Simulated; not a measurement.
**BeBr2**

```
Be Br
1.0
    -2.78450    5.20250    2.77150
     2.78450   -5.20250    2.77150
     2.78450    5.20250   -2.77150
Be Br
2 4
Direct
  0.25000 0.25000 0.00000
  0.75000 0.75000 0.00000
  0.11501 0.21420 0.32921
  0.88499 0.78580 0.67079
  0.38499 0.71420 0.09919
  0.61501 0.28580 0.90081
```

Atom numbers follow the list: Be1, Be2, Br3, Br4, Br5, Br6.

The cell is COD entry 1526850, as deposited and not checked against the literature; nothing was relaxed.

Methods: DFT, PBE, all-electron LAPW, scalar-relativistic; DFT, PBE, PAW with the program's default frozen-core files, scalar-relativistic; DFT, PBE, all-electron PAW with datasets made for the crystal, scalar-relativistic.

For LAPW: a Γ-centred 5×6×5 k mesh, Fermi–Dirac smearing of 0.02 eV, basis error target 1 meV/atom, no spin polarisation; this mesh doesn't keep the crystal's whole symmetry, which leaves small spurious terms. PAW takes a cutoff of 420 eV at this cell. The crystal-made all-electron datasets (AE datasets) take a cutoff of 220 eV at this cell. The runs share mesh, smearing and spin set-up. Values come from LAPW unless marked.

```json
{
 "Pressure at this cell": "13.9 kbar",
 "Band gap": "5.34 eV, indirect from the line Σ0 (-0.322, 0.322, 0.322)–Γ to Γ",
 "Stress xx, yy, zz (compression positive)": "1.49, 1.49, 1.19 GPa",
 "Largest force": "0.0023 Ry/bohr on Br3",
 "Smallest direct gap on the path": "5.52 eV",
 "Löwdin charges (with 0.72 e of the cell spilling out of the atomic basis, so their sizes and signs hang on that basis)": "Be1 1.39, Br3 -0.51 e",
 "Bader charges (from the PAW run)": "Be1 +1.64, Br3 -0.82 e",
 "Field gradients Vzz (crystal-made datasets)": "Be1 0.0, Br3 -23.4 in 10²¹ V/m²",
 "Volume per atom": "180.6 bohr³"
}
```

Timing: 3 timed runs behind this (inputs of 6 atoms) took 21 s to 2.1 min of wall time each, on 2 threads (processor not recorded). The program was a development build.
